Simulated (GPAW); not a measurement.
Runs of GPAW 26.7.0 on Ni. The structure is cubic, space group Fm-3m (No. 225). Conventional cell: a = 3.475 Å, b = 3.475 Å, c = 3.475 Å, α = 90.00°, β = 90.00°, γ = 90.00°. Around Ni (site symmetry m-3m) lie 12 Ni at 2.46 Å. 

| task | level | cell | k mesh | optimizer | fmax | max steps | convergence | gap on the mesh (eV) | pressure (GPa) | moment (μB) | V0 of scaled cells (Å³/atom) | relaxed volume (Å³/atom) | B0 (GPa) |
| --- | --- | --- | --- | --- | --- | --- | --- | --- | --- | --- | --- | --- | --- |
| equation of state | PBEsol | as given | 13 × 13 × 13 | - | - | - | - | - | - | - | 10.52 | - | (b) |
| relaxation of cell and atoms | PBEsol | relaxed | 13 × 13 × 13 | BFGS | 0.02 eV/Å | 60 | density=1e-05 forces=0.0001 | none | 0.2 | 0.63 | - | 10.51 | - |
| relaxation of cell and atoms | PBEsol+D3 | relaxed | 13 × 13 × 13 | BFGS | 0.02 eV/Å | 60 | density=1e-05 forces=0.0001 | none | 0.1 | 0.63 | - | (a) | - |
| equation of state | SOGGA | as given | 11 × 11 × 11 | - | - | - | - | - | - | - | 10.49 | - | 237 |
| relaxation of cell and atoms | PBEsol+D3(BJ)+ATM | relaxed | 13 × 13 × 13 | BFGS | 0.02 eV/Å | 60 | density=1e-05 forces=0.0001 | none | 0.0 | 0.63 | - | 10.30 | - |

Alike in all rows: potentials or basis PAW data sets generated in the run's folder for this functional, pw; spin collinear, ferromagnetic start; cutoff (eV) 600; smearing fermi-dirac 0.05 eV.

Question: Estimate the missing entries.

Answer: (a) 10.24; (b) 235.

Caveats: the stock nickel data set gives pressures a few GPa off other programs (some runs); each step starts from the last one's moments, so a moment once lost doesn't come back (some runs); the real-space grid changes only in steps as the cell moves (some runs); pairwise dispersion overbinds metals, which lowers pressure and volume (some runs).

A gap of «none» marks a metal or a gap under the smearing width.

Runs at the PBE level aren't shown here.

Cost: 5 timed runs behind this needed 45 s to 2.8 min of wall time each (median 68 s), on one thread of AMD EPYC 9R14 (Zen 4) or Arm Neoverse V1. For example: PBEsol cell relaxation, 45 s; PBEsol+D3 cell relaxation, 68 s; SOGGA equation of state, 68 s; PBEsol equation of state, 2.8 min. Each time covers all that its run computed. The hosts were shared with other jobs, which can slow a run.
